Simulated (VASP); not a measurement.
# What a higher plane-wave cutoff ENCUT (eV) costs: RPA pressure from two volumes

VASP 6.6.1, PBE. In each row only this setting changes. Both runs of a row used the same kind of processor and as many cores (4 or 8) on a shared host; rows can differ in both.

| Material | Atoms | Plane-wave cutoff ENCUT (eV), loosest | Time (s) | Plane-wave cutoff ENCUT (eV), tightest | Time (s) | Ratio |
|---|---|---|---|---|---|---|
| Mg (Im-3m) | 1 | 150 | 38 | 300 | 101 | 2.6 |
| AlN (F-43m) | 2 | 300 | 23 | 600 | 103 | 4.5 |
| Mg (I4/mmm) | 1 | 150 | 49 | 300 | 123 | 2.5 |
| AlP (F-43m) | 2 | 200 | 39 | 400 | 134 | 3.4 |
| LiH (Fm-3m) | 2 | 350 | 19 | 700 | 138 | 7.3 |
| SiC (F-43m) | 2 | 300 | 39 | 600 | 171 | 4.4 |
| Li (Im-3m) | 1 | 150 | 93 | 300 | 339 | 3.6 |
| Mg (P6/mmm) | 1 | 150 | 118 | 300 | 487 | 4.1 |

The tightest run takes 2.5 to 7.3 times as long as the loosest, 3.9 times in the median. These times include fixed costs, such as the start and steps that the setting doesn't touch.
